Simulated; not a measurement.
**PdPtF6 (database structure): how the settings move a single-point run**

Question: which choices in the input matter for PdPtF6 (database structure)?

Computed with an electronic-structure code (reference: DFT r2SCAN, plane waves, PAW, scalar-relativistic, collinear spin, unless a step's input says otherwise).

## 1. Starting point

Symmetry: R-3, No. 148, trigonal system. The conventional cell has a = 5.049 Å, b = 5.049 Å, c = 14.348 Å, α = 90.00°, β = 90.00°, γ = 120.00°. Pd (site symmetry -3) is surrounded by 6 F at 2.18 Å. Pt (site symmetry -3) is surrounded by 6 F at 1.92 Å. Around F (site symmetry 1) lie 1 Pt at 1.92 Å and 1 Pd at 2.18 Å.

Structure file:

```
Pd Pt F
1.0
     2.52457    1.45756    4.78255
    -2.52457    1.45756    4.78255
     0.00000   -2.91512    4.78256
Pd Pt F
1 1 6
Direct
  0.00000 0.00000 0.00000
  0.50000 0.50000 0.50000
  0.27430 0.89080 0.57100
  0.57100 0.27430 0.89080
  0.89080 0.57100 0.27430
  0.72570 0.10920 0.42900
  0.42900 0.72570 0.10920
  0.10920 0.42900 0.72570
```

## 2. Baseline

input.yaml

```yaml
crystal:
  lattice:
    - [2.5245712, 1.45756654, 4.7825541]
    - [-2.5245712, 1.45756654, 4.7825541]
    - [0.0, -2.91512307, 4.7825541]
  atoms:
    - { symbol: Pd, position: [0.0, 0.0, 0.0], spin: 1.4 }
    - { symbol: Pt, position: [0.5, 0.5, 0.5] }
    - { symbol: F, position: [0.2743, 0.8908, 0.571] }
    - { symbol: F, position: [0.571, 0.2743, 0.8908] }
    - { symbol: F, position: [0.8908, 0.571, 0.2743] }
    - { symbol: F, position: [0.7257, 0.1092, 0.429] }
    - { symbol: F, position: [0.429, 0.7257, 0.1092] }
    - { symbol: F, position: [0.1092, 0.429, 0.7257] }
kpoints:
  mp_grid: { grid: [4, 4, 4], shift: [0, 0, 0] }
magnetization:
  spin_polarized: true
scf:
  occupations: { method: fermi_dirac, width: 0.0315 }
hamiltonian:
  pseudopotentials: { kind: paw }
  xc: r2scan
basis:
  ecutwfc: 500
output:
  forces: true
  stress: true
  eigenvalues: true
  write_density: true
  write_potential: true
  elf: true
  volumetric_format: npy
```

Launch:

```bash
dft run input.yaml --threads 1 --pin off --max-ram 2560MiB --backend cpu --events-out ev --progress --plain --runs-dir out
```

What it wrote (excerpt; [...] marks lines left out):

```text
Warning: crystal.lattice misses the space group found at crystal.symmetry.tolerance 1.0e-5 in a digit that the deck types, which is why this is a warning: making the lattice exact moves one of its numbers by a whole unit of that number's last typed decimal, or more. The operation that it [...]
Warning: RAYON_NUM_THREADS=1 ignored (pool sized by the plan → 1); use --threads N
[...]
Pseudopotentials: kind: paw
Pseudopotential: Pd, paw, valence charge 18, recommended cutoff 500 eV (meta_gga), Pd.paw
Pseudopotential: Pt, paw, valence charge 18, recommended cutoff 500 eV (meta_gga), Pt.paw
Pseudopotential: F, paw, valence charge 7, recommended cutoff 500 eV (meta_gga), F.paw
Functional definition: r2SCAN
[...]
Crystal: 8 atoms, lattice volume = 105.591 Å³
Basis set: ecut = 500 eV, 2663 PW (Γ), exchange–correlation on 180×180×180 points (64 copies of the dense FFT grid, shifted against one another)
Bands: 48, of which v1, the nominal top of the filled ones, is band 39 counted from 1 (38 counted from 0)
Symmetry: 6 space group operations
Space group: R-3 (ITA 148), of the structure as read, at distance tolerance 4.7e-5 Å
Magnetic group: BNS 148.17 (UNI 1247), of the structure as read, at distance tolerance 4.7e-5 Å
k-points: 14 of 64
[...]
Starting moments: Σ|m| = 1.4 μB on 1 of 8 sites
[...]
SCF iter   1: F=—  HF=-24376.392489 eV  |F-HF|=—  |Δ(HF+E_count)|=         —  Δρ=8.14e-2 (↑5.50e-2 ↓8.14e-2)  dr2=1.12e1  dr2_τ=1.37e-1  dr2_m=5.92e-1  M=1.889 μB ∫|m|=1.899 μB  β_m=0.30  ethr=3.10e-3  ⟨swp⟩=6.1  Hψ=5197  notcnv=0
[...]
spin-set hold released at iteration 2 (site moments show no strong build): the magnetisation degrees of freedom join the quasi-Newton model from the next iteration; the mixer history was kept
[...]
SCF iter  13: F=-24375.816599 eV  HF=-24375.816599 eV  |F-HF|=3.99e-8  |Δ(HF+E_count)|=   4.81e-7  Δρ=4.03e-6 (↑4.03e-6 ↓3.82e-6)  dr2=4.59e-8  dr2_τ=1.30e-9  dr2_m=8.12e-10  M=2.000 μB ∫|m|=2.104 μB  ethr=1.28e-10  ⟨swp⟩=12.2  Hψ=9171  notcnv=0
[...]
this state was not tested for a lower state beside it, because the mixer in use, unlike msr1, does not test its closes by its own steps (another_mixer; see scf.mixing.algorithm and scf.lower_state_search)
SCF converged after 13 iterations
Magnetization: 2.0000 μB (40.0000 up, 38.0000 down)
Absolute magnetization: 2.1057 μB (∫|ρ↑−ρ↓|, with the PAW one-centre terms)
Spin contamination: 0.0073 ħ² per cell (⟨S²⟩ above its minimum at these occupations)
[...]
Free energy (F): -24375.816599 eV
[...]
E sigma→0 (E₀):  -24375.816599 eV
Fermi energy:    6.118530 eV
[...]
--- Forces (eV/Å), atoms counted from 1 ---
  atom   1  Pd     0.00000000     0.00000000     0.00000000
  atom   2  Pt     0.00000000     0.00000000    -0.00000000
  atom   3  F     -0.50166612    -0.02288800     0.35026384
  atom   4  F      0.27065475    -0.42301142     0.35026398
  atom   5  F      0.23101137     0.44589978     0.35026368
  atom   6  F      0.50166612     0.02288800    -0.35026384
  atom   7  F     -0.27065475     0.42301142    -0.35026398
  atom   8  F     -0.23101137    -0.44589978    -0.35026368
[...]
--- Stress (GPa, compression-positive) ---
        2.438023      -0.000057       0.000000
        0.000057       2.438023      -0.000000
       -0.000000      -0.000000       2.271030
  P = ⅓ Tr σ = 2.3824 GPa (23.824 kbar)
--- Band table (eV; the first three rows and the last of 28) ---
[...]
```

Wall time 28 s (1 thread of Intel Xeon Platinum 8488C (Sapphire Rapids), shared host); peak memory 0.9 GiB.

## 3. The same system, input altered

Changes to input.yaml since step 2:

```diff
@@ -6,3 +6,3 @@
   atoms:
-    - { symbol: Pd, position: [0.0, 0.0, 0.0], spin: 1.4 }
+    - { symbol: Pd, position: [0.0, 0.0, 0.0], spin: -1.4 }
     - { symbol: Pt, position: [0.5, 0.5, 0.5] }
@@ -15,3 +15,3 @@
 kpoints:
-  mp_grid: { grid: [4, 4, 4], shift: [0, 0, 0] }
+  mp_grid: { grid: [1, 1, 1], shift: [0, 0, 0] }
 magnetization:
```

Launch:

```bash
dft run input.yaml --threads 1 --pin off --max-ram 2560MiB --backend cpu --events-out ev --progress --plain --runs-dir out
```

What it wrote (excerpt; [...] marks lines left out):

```text
Warning: crystal.lattice misses the space group found at crystal.symmetry.tolerance 1.0e-5 in a digit that the deck types, which is why this is a warning: making the lattice exact moves one of its numbers by a whole unit of that number's last typed decimal, or more. The operation that it [...]
Warning: RAYON_NUM_THREADS=1 ignored (pool sized by the plan → 1); use --threads N
[...]
Pseudopotentials: kind: paw
Pseudopotential: Pd, paw, valence charge 18, recommended cutoff 500 eV (meta_gga), Pd.paw
Pseudopotential: Pt, paw, valence charge 18, recommended cutoff 500 eV (meta_gga), Pt.paw
Pseudopotential: F, paw, valence charge 7, recommended cutoff 500 eV (meta_gga), F.paw
Functional definition: r2SCAN
[...]
Crystal: 8 atoms, lattice volume = 105.591 Å³
Basis set: ecut = 500 eV, 2663 PW (Γ), exchange–correlation on 180×180×180 points (64 copies of the dense FFT grid, shifted against one another)
Bands: 48, of which v1, the nominal top of the filled ones, is band 39 counted from 1 (38 counted from 0)
Symmetry: 6 space group operations
[...]
SCF converged after 14 iterations
Magnetization: -2.0000 μB (38.0000 up, 40.0000 down)
Absolute magnetization: 2.1637 μB (∫|ρ↑−ρ↓|, with the PAW one-centre terms)
Spin contamination: 0.0201 ħ² per cell (⟨S²⟩ above its minimum at these occupations)
[...]
Free energy (F): -24375.898375 eV
[...]
E sigma→0 (E₀):  -24375.898375 eV
Fermi energy:    6.246610 eV
[...]
--- Forces (eV/Å), atoms counted from 1 ---
  atom   1  Pd     0.00000000     0.00000000     0.00000000
  atom   2  Pt     0.00000000     0.00000000     0.00000000
  atom   3  F     -0.60982670    -0.38629351     0.46671655
  atom   4  F      0.63945348    -0.33497841     0.46671653
  atom   5  F     -0.02962678     0.72127241     0.46671617
  atom   6  F      0.60982670     0.38629351    -0.46671655
  atom   7  F     -0.63945348     0.33497841    -0.46671653
  atom   8  F      0.02962678    -0.72127241    -0.46671617
[...]
--- Stress (GPa, compression-positive) ---
        2.437683      -0.000054       0.000000
        0.000054       2.437683      -0.000000
       -0.000000      -0.000000       2.164726
  P = ⅓ Tr σ = 2.3467 GPa (23.467 kbar)
--- Band table (eV) ---
[...]
```

It took 11 s on 1 thread of Intel Xeon Platinum 8488C (Sapphire Rapids), shared host; peak memory 0.78 GiB.

## 4. Checking the result

The program finished normally, with warnings (stability check not made, structure snapped to symmetry). Its log warns: «crystal.lattice misses the space group found at crystal.symmetry.tolerance 1.0e-5 in a digit that the deck types ...»

The suspect setting: kpoints.mp_grid.grid is [1, 1, 1]. One k-point can't sample the Brillouin zone of so small a cell.

To undo it: set kpoints.mp_grid.grid to [4, 4, 4].

Changing the spin start and k-point mesh moves the energy by -10.2 meV/atom, and the gap on the mesh goes from 1.53 to 1.67 eV, the absolute moment goes from 2.11 to 2.16 μB and the largest force goes from 0.61 to 0.86 eV/Å. A gap read on a mesh depends on which points the mesh holds, and a coarse mesh shifts the density too. Cost: 14 SCF cycles against 13, 11 s against 28 s.

## 5. Changed: symmetry.detect false, lower_state_search light, hubbard.sites [{species: Pt, l: d, u_eff: 3.0}], hubbard.double_counting fll

Changes to input.yaml since step 2:

```diff
@@ -14,2 +14,3 @@
     - { symbol: F, position: [0.1092, 0.429, 0.7257] }
+  symmetry: { detect: false }
 kpoints:
@@ -20,2 +21,3 @@
   occupations: { method: fermi_dirac, width: 0.0315 }
+  lower_state_search: light
 hamiltonian:
@@ -23,2 +25,3 @@
   xc: r2scan
+  hubbard: { sites: [{ species: Pt, l: d, u_eff: 3.0 }], double_counting: fll }
 basis:
```

Launch:

```bash
dft run input.yaml --threads 1 --pin off --max-ram 2560MiB --backend cpu --events-out ev --progress --plain --runs-dir out
```

What it wrote (excerpt; [...] marks lines left out):

```text
Warning: RAYON_NUM_THREADS=1 ignored (pool sized by the plan → 1); use --threads N
Pd: projections on atomic orbitals take those of the free atom [Ar 3d10] 4s2 4p6 4d10, of charge +0.00 (hamiltonian.pseudopotentials.projection_atoms); the dataset's partial waves leave at most 1.0e-5 of an orbital's norm unspanned inside its sphere
Pt: projections on atomic orbitals take those of the free atom [Kr 4d10 4f14] 5s2 5p6 5d9 6s1, of charge +0.00 (hamiltonian.pseudopotentials.projection_atoms); the dataset's partial waves leave at most 9.1e-5 of an orbital's norm unspanned inside its sphere
F: projections on atomic orbitals take those of the free atom [He] 2s2 2p5, of charge +0.00 (hamiltonian.pseudopotentials.projection_atoms); the dataset's partial waves leave at most 1.6e-8 of an orbital's norm unspanned inside its sphere
[...]
Pseudopotentials: kind: paw
[...]
Absolute magnetization: 2.1050 μB (∫|ρ↑−ρ↓|, with the PAW one-centre terms)
Spin contamination: 0.0068 ħ² per cell (⟨S²⟩ above its minimum at these occupations)
[...]
Free energy (F): -24374.214221 eV
[...]
E sigma→0 (E₀):  -24374.214221 eV
Fermi energy:    5.927117 eV
[...]
--- Forces (eV/Å), atoms counted from 1 ---
  atom   1  Pd    -0.00000003     0.00000005    -0.00000002
  atom   2  Pt    -0.00000000     0.00000001     0.00000003
  atom   3  F     -0.56112946    -0.03438238     0.39034553
  atom   4  F      0.31033613    -0.46875631     0.39033941
  atom   5  F      0.25077401     0.50312391     0.39032858
  atom   6  F      0.56112951     0.03438244    -0.39034553
  atom   7  F     -0.31033622     0.46875630    -0.39033942
  atom   8  F     -0.25077396    -0.50312394    -0.39032857
[...]
--- Stress (GPa, compression-positive) ---
        2.619164      -0.000024      -0.000048
       -0.000027       2.619032      -0.000081
       -0.000042      -0.000097       2.362617
  P = ⅓ Tr σ = 2.5336 GPa (25.336 kbar)
--- Band table (eV; the first three rows and the last of 72) ---
[...]
Occupation matrices written to <dir>
```

It took 93 s on 1 thread of Intel Xeon Platinum 8488C (Sapphire Rapids), shared host; peak memory 1.1 GiB.

Changing the use of symmetry, search for lower states and Hubbard U moves the energy by +200.3 meV/atom, and the gap on the mesh goes from 1.53 to 1.85 eV and the largest force goes from 0.61 to 0.68 eV/Å. The U term adds an energy of its own, so the shift says nothing about which run is better. Cost: 14 SCF cycles against 13, 93 s against 28 s.

## 6. Variant: occupations.method tetrahedron, width left out

Changes to input.yaml since step 2:

```diff
@@ -19,3 +19,3 @@
 scf:
-  occupations: { method: fermi_dirac, width: 0.0315 }
+  occupations: { method: tetrahedron }
 hamiltonian:
```

Launch:

```bash
dft run input.yaml --threads 1 --pin off --max-ram 2560MiB --backend cpu --events-out ev --progress --plain --runs-dir out
```

What it wrote (excerpt; [...] marks lines left out):

```text
Warning: output.forces, output.stress, relax.cell or npt_langevin: where a Kohn–Sham band that disperses or a degenerate level is filled in part under the method tetrahedron, the forces or the stress that this run publishes need not agree with its energy (scf.occupations.method in the [...]
Warning: crystal.lattice misses the space group found at crystal.symmetry.tolerance 1.0e-5 in a digit that the deck types, which is why this is a warning: making the lattice exact moves one of its numbers by a whole unit of that number's last typed decimal, or more. The operation that it [...]
Warning: RAYON_NUM_THREADS=1 ignored (pool sized by the plan → 1); use --threads N
band count auto-derived: 49 (N_el = 78.0; filled up to band 39; 48 by the electrons, moments and atoms)
[...]
Pseudopotentials: kind: paw
Pseudopotential: Pd, paw, valence charge 18, recommended cutoff 500 eV (meta_gga), Pd.paw
Pseudopotential: Pt, paw, valence charge 18, recommended cutoff 500 eV (meta_gga), Pt.paw
Pseudopotential: F, paw, valence charge 7, recommended cutoff 500 eV (meta_gga), F.paw
Functional definition: r2SCAN
[...]
Crystal: 8 atoms, lattice volume = 105.591 Å³
[...]
this state was not tested for a lower state beside it, because cold or Methfessel-Paxton smearing, or corrected tetrahedra, fill the levels in a way that the test cannot read (fill_not_monotonic; see scf.lower_state_search)
SCF converged after 12 iterations
Magnetization: 2.0000 μB (40.0000 up, 38.0000 down)
Absolute magnetization: 2.1057 μB (∫|ρ↑−ρ↓|, with the PAW one-centre terms)
Spin contamination: 0.0073 ħ² per cell (⟨S²⟩ above its minimum at these occupations)
[...]
Free energy (F): -24375.816599 eV
[...]
E sigma→0 (E₀):  -24375.816599 eV
Fermi energy:    5.359492 eV
[...]
--- Forces (eV/Å), atoms counted from 1 ---
  atom   1  Pd     0.00000000     0.00000000     0.00000000
  atom   2  Pt     0.00000000     0.00000000    -0.00000000
  atom   3  F     -0.50169051    -0.02284612     0.35025862
  atom   4  F      0.27063068    -0.42305348     0.35025876
  atom   5  F      0.23105982     0.44589997     0.35025846
  atom   6  F      0.50169051     0.02284612    -0.35025862
  atom   7  F     -0.27063068     0.42305348    -0.35025876
  atom   8  F     -0.23105982    -0.44589997    -0.35025846
[...]
--- Stress (GPa, compression-positive) ---
        2.438116       0.000050      -0.000000
       -0.000050       2.438116      -0.000000
        0.000000      -0.000000       2.270981
  P = ⅓ Tr σ = 2.3824 GPa (23.824 kbar)
--- Band table (eV; the first three rows and the last of 28) ---
[...]
```

Run time: 23 s. Hardware: 1 thread of Intel Xeon Platinum 8488C (Sapphire Rapids), shared host; peak memory 0.92 GiB.

The changed input (smearing) leaves the energy the same to the digits printed. Cost: 12 SCF cycles against 13.

## 7. Variant: symmetry.detect false, occupations.method methfessel_paxton, occupations.width 0.3

Changes to input.yaml since step 2:

```diff
@@ -14,2 +14,3 @@
     - { symbol: F, position: [0.1092, 0.429, 0.7257] }
+  symmetry: { detect: false }
 kpoints:
@@ -19,3 +20,3 @@
 scf:
-  occupations: { method: fermi_dirac, width: 0.0315 }
+  occupations: { method: methfessel_paxton, width: 0.3 }
 hamiltonian:
@@ -29,5 +30 @@
   eigenvalues: true
-  write_density: true
-  write_potential: true
-  elf: true
-  volumetric_format: npy
```

Launch:

```bash
dft run input.yaml --threads 1 --pin off --max-ram 2560MiB --backend cpu --events-out ev --progress --plain --runs-dir out
```

What it wrote (excerpt; [...] marks lines left out):

```text
Warning: RAYON_NUM_THREADS=1 ignored (pool sized by the plan → 1); use --threads N
[...]
Pseudopotentials: kind: paw
Pseudopotential: Pd, paw, valence charge 18, recommended cutoff 500 eV (meta_gga), Pd.paw
Pseudopotential: Pt, paw, valence charge 18, recommended cutoff 500 eV (meta_gga), Pt.paw
Pseudopotential: F, paw, valence charge 7, recommended cutoff 500 eV (meta_gga), F.paw
Functional definition: r2SCAN
[...]
Crystal: 8 atoms, lattice volume = 105.591 Å³
Basis set: ecut = 500 eV, 2663 PW (Γ), exchange–correlation on 180×180×180 points (64 copies of the dense FFT grid, shifted against one another)
Bands: 48, of which v1, the nominal top of the filled ones, is band 39 counted from 1 (38 counted from 0)
Symmetry: 1 space group operations
k-points: 36 of 64 (time reversal used)
[...]
Starting moments: Σ|m| = 1.4 μB on 1 of 8 sites
[...]
Fermi energy:    6.115302 eV
Step filling:    the computed levels leave a gap of 1.5292 eV = 5.1 smearing widths at the electron count; against every level under it full and every level over it empty, smearing changes F+E_penalty+E_count by +0.012 meV and its σ→0 estimate by -0.038 meV
[...]
--- Forces (eV/Å), atoms counted from 1 ---
  atom   1  Pd     0.00000003    -0.00000004     0.00000001
  atom   2  Pt     0.00000000     0.00000000    -0.00000000
  atom   3  F     -0.50169806    -0.02288755     0.35028749
  atom   4  F      0.27066543    -0.42303439     0.35028165
  atom   5  F      0.23101281     0.44590743     0.35027092
  atom   6  F      0.50169805     0.02288757    -0.35028748
  atom   7  F     -0.27066542     0.42303441    -0.35028165
  atom   8  F     -0.23101283    -0.44590742    -0.35027092
[...]
--- Stress (GPa, compression-positive) ---
        2.438350      -0.000053      -0.000045
        0.000002       2.438221      -0.000084
       -0.000043      -0.000093       2.271285
  P = ⅓ Tr σ = 2.3826 GPa (23.826 kbar)
--- Band table (eV; the first three rows and the last of 72) ---
[...]
```

Run time: 77 s. Hardware: 1 thread of Intel Xeon Platinum 8488C (Sapphire Rapids), shared host; peak memory 0.94 GiB.

Changing the use of symmetry and smearing hardly moves the energy: 0.0 meV/atom.

## 8. Comparison

```tsv
run	ending	energy change	pressure (GPa)	gap (eV)	abs. moment (μB)	force (eV/Å)	cycles	time
reference	converged	0	2.4	1.53	2.11	0.61	13	28 s
1: starting moments, mp_grid.grid [1, 1, 1]	converged	-10.2 meV/atom	2.3	1.67	2.16	0.86	14	11 s
2: symmetry.detect false, lower_state_search light, hubbard.sites [{species: Pt, l: d, u_eff: 3.0}], hubbard.double_counting fll	converged	+200.3 meV/atom (U changed: no physical gain or loss)	2.5	1.85	2.10	0.68	14	93 s
3: occupations.method tetrahedron, width left out	converged	0.0 meV/atom (σ→0)	2.4	1.53	2.11	0.61	12	23 s
4: symmetry.detect false, occupations.method methfessel_paxton, occupations.width 0.3	converged	0.0 meV/atom (σ→0)	2.4	-	2.11	0.61	14	77 s
```

Times don't compare one to one where runs were asked for different outputs or read a saved state (see the inputs); cycles may leave out searches for a lower state.

Residual by cycle in the longest SCF loop of each run; runs are numbered as in the table. The quantity is the density residual dr2, in eV.

```tsv
cycle	reference	run 1	run 2	run 3	run 4
1	11.2	12.2	12	11	11.5
2	1.61	1.27	1.05	1.07	1.58
3	0.379	0.418	0.427	0.458	0.392
5	0.0195	0.0203	0.0129	0.00568	0.00916
6	0.00405	0.00353	0.0125	0.00279	0.00451
7	4.1e-4	6.6e-4	0.00372	6.0e-4	8.0e-4
8	1.6e-4	1.4e-4	6.1e-4	9.5e-5	1.5e-4
9	2.5e-5	4.1e-5	1.7e-4	1.2e-5	2.2e-5
10	7.5e-6	9.5e-6	2.1e-5	1.5e-6	2.6e-6
12	3.9e-7	6.5e-7	1.7e-6	8.8e-8	1.1e-7
13	4.6e-8	8.6e-8	2.8e-7	-	3.2e-8
14	-	2.8e-8	6.1e-8	-	1.0e-8
```

A changed U is a change of model: its shifts are not errors of convergence. The gap of the reference lacks spin-orbit coupling, though the cell holds Pt.

The reference is no final answer either: its magnetic state comes from one start and may not be the lowest; spin-orbit coupling, which can shrink the gap with elements this heavy, is left out.
